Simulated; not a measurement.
# Does relaxation matter for the field gradients of SnCl2 with a Cl vacancy?

Start: a supercell of SnCl2 (space group Pnma) built from a COD entry, with all atoms left at the host's positions.

```xyz
23
Lattice="7.7930 0.0000 0.0000 0.0000 8.8600 0.0000 0.0000 0.0000 9.2070" Properties=species:S:1:pos:R:3 pbc="T T T"
Sn    1.8002    1.1075    8.5257
Sn    1.8002    5.5375    8.5257
Sn    5.9928    3.3225    0.6813
Sn    5.9928    7.7525    0.6813
Sn    5.6967    1.1075    5.2848
Sn    5.6967    5.5375    5.2848
Sn    2.0963    3.3225    3.9222
Sn    2.0963    7.7525    3.9222
Cl    0.1714    5.5375    1.4271
Cl    7.6216    3.3225    7.7799
Cl    7.6216    7.7525    7.7799
Cl    4.0679    1.1075    3.1764
Cl    4.0679    5.5375    3.1764
Cl    3.7251    3.3225    6.0306
Cl    3.7251    7.7525    6.0306
Cl    5.0187    1.1075    8.5165
Cl    5.0187    5.5375    8.5165
Cl    2.7743    3.3225    0.6905
Cl    2.7743    7.7525    0.6905
Cl    1.1222    1.1075    5.2940
Cl    1.1222    5.5375    5.2940
Cl    6.6708    3.3225    3.9130
Cl    6.6708    7.7525    3.9130
```

Atoms are numbered from 1 in the order listed; like atoms form one site, named after its first atom.

Method: Kohn–Sham DFT, PBE, plane waves and PAW, scalar-relativistic, collinear spin, 420 eV cutoff, Γ-centred 3×2×2 k-points, Fermi–Dirac smearing 0.01 eV. Start moments as typed (μB): 0.5 0 0 0 0 0 0 0 0 0 0 0 0 0 0 0 0 0 0 0 0 0 0 by atom.

The largest force at the start is 0.24 eV/Å. Relaxing the ions at fixed cell moves them by 0.760 Å at most (atom 1, Sn) and 0.350 Å rms. End positions:

```
CELL_PARAMETERS angstrom
7.79300 0.00000 0.00000
0.00000 8.86000 0.00000
0.00000 0.00000 9.20700
ATOMIC_POSITIONS crystal
Sn 0.13994 0.12500 0.95558
Sn 0.20708 0.62500 0.93673
Sn 0.75635 0.36223 0.06291
Sn 0.75635 0.88777 0.06291
Sn 0.77039 0.12500 0.56567
Sn 0.74709 0.62500 0.56157
Sn 0.29412 0.37304 0.43594
Sn 0.29412 0.87696 0.43594
Cl 0.98801 0.62500 0.15146
Cl 0.95151 0.39801 0.82809
Cl 0.95151 0.85199 0.82809
Cl 0.53920 0.12500 0.34803
Cl 0.54107 0.62500 0.33281
Cl 0.52616 0.39401 0.64911
Cl 0.52616 0.85599 0.64911
Cl 0.61749 0.12500 0.91359
Cl 0.60637 0.62500 0.95133
Cl 0.30592 0.35466 0.08985
Cl 0.30592 0.89534 0.08985
Cl 0.18902 0.12500 0.60675
Cl 0.16794 0.62500 0.57895
Cl 0.89815 0.35125 0.40536
Cl 0.89815 0.89875 0.40536
```

```csv
site,atom,moved (Å),first shell before,first shell after,V_zz before (10²¹ V/m²),η before
Sn1,1,0.760,6 Cl at 2.78–3.30 Å,5 Cl at 2.71–3.23 Å,-21.2,0.22
Sn2,2,0.211,7 Cl at 2.66–3.30 Å,7 Cl at 2.61–3.31 Å,-6.76,0.84
Sn3,3,0.182,6 Cl at 2.66–3.30 Å,4 Cl at 2.66–3.06 Å; also 1 Cl at 3.34 Å,6.72,0.74
Sn5,5,0.316,7 Cl at 2.66–3.30 Å,3 Cl at 2.68–2.69 Å; also 3 Cl at 3.15–3.28 Å,-6.68,0.81
Sn6,6,0.170,7 Cl at 2.66–3.30 Å,3 Cl at 2.65–2.79 Å; also 3 Cl at 3.06–3.28 Å,-6.54,0.83
Cl12,12,0.137,3 Sn at 2.66–3.06 Å,3 Sn at 2.69–3.02 Å,6.03,0.07
Cl14,14,0.415,3 Sn at 2.66–3.06 Å,3 Sn at 2.68–3.15 Å,6.26,0.04
Cl17,17,0.380,4 Sn at 2.78–3.30 Å,3 Sn at 2.80–3.11 Å,-7.51,0.66
Cl18,18,0.451,4 Sn at 2.78–3.30 Å,4 Sn at 2.71–3.52 Å,-5.62,0.67
Cl22,22,0.430,4 Sn at 2.78–3.30 Å,4 Sn at 2.68–3.34 Å,-6.84,0.56
```

Q: How do the gradients change?

A: 

| site | atom | V_zz after | η after | change of V_zz |
| --- | --- | --- | --- | --- |
| Sn1 | 1 | -20.7 | 0.13 | +0.45 |
| Sn2 | 2 | -11.19 | 0.33 | -4.43 |
| Sn3 | 3 | 5.08 | 0.93 | -1.64 |
| Sn5 | 5 | -7.08 | 0.90 | -0.40 |
| Sn6 | 6 | -8.44 | 0.52 | -1.90 |
| Cl12 | 12 | 5.33 | 0.15 | -0.70 |
| Cl14 | 14 | 6.05 | 0.78 | -0.21 |
| Cl17 | 17 | 9.00 | 0.93 | – |
| Cl18 | 18 | -6.85 | 0.71 | -1.23 |
| Cl22 | 22 | 5.61 | 0.72 | – |

The largest change of V_zz along a kept axis is on Sn2, from -6.76 to -11.19. The whole tensor moves most on Sn6, by 8.05 along its most changed direction. In per cent, |V_zz| changes by -24 to +66 on Sn, -12 to +22 on Cl (all sites that start above 2, bar those whose gradient vanishes or changes sign or whose main axis turns by over 40°). Where |V_zz| stays above 0.1 and the axes keep their order, η moves most on Cl14, from 0.04 to 0.78. On Cl17, Cl22 the largest principal value lies along another axis in the second run, so the two V_zz can't be compared directly. The table leaves out 7 of the 17 sites, with |V_zz| up to 7.80; their tensors move by 3.65 at most along any direction. The statements above cover all sites. The host's own positions weren't relaxed first, so part of the change far from the defect can be the host's relaxation.

The defect repeats with the cell of 23 atoms, so it feels its images: sites between two images don't show the values beside a lone defect, and zeros or small values of η there can come from the images' arrangement. Cl and Sn carry a gradient in the pure host already, so the values there aren't the defect's effect alone. The defect cell has no gap above 0.1 eV on its mesh, so the values can hang on the smearing and the k-mesh. Without spin–orbit coupling (the program notes it for Sn) the gradients can shift by some per cent, and by up to a factor of two, as the program warns.
Before: The neighbours have not yet relaxed around the defect (largest force 0.24 eV/Å), so a real crystal will differ.
After: The relaxation keeps the symmetry of the vacancy's site, so distortions that break it, Jahn–Teller ones too, aren't explored.

Run times: of two timed runs behind this (inputs of 23 atoms), the shorter needed 88 s of wall time and the longer 5.1 min, on 4 threads of Arm Neoverse V1. Launch command: `dft run input.yaml --threads 4 --pin off --max-ram 8192MiB --backend cpu --events-out ev --progress --plain --runs-dir out`. The machines were shared, and the program was a development build.
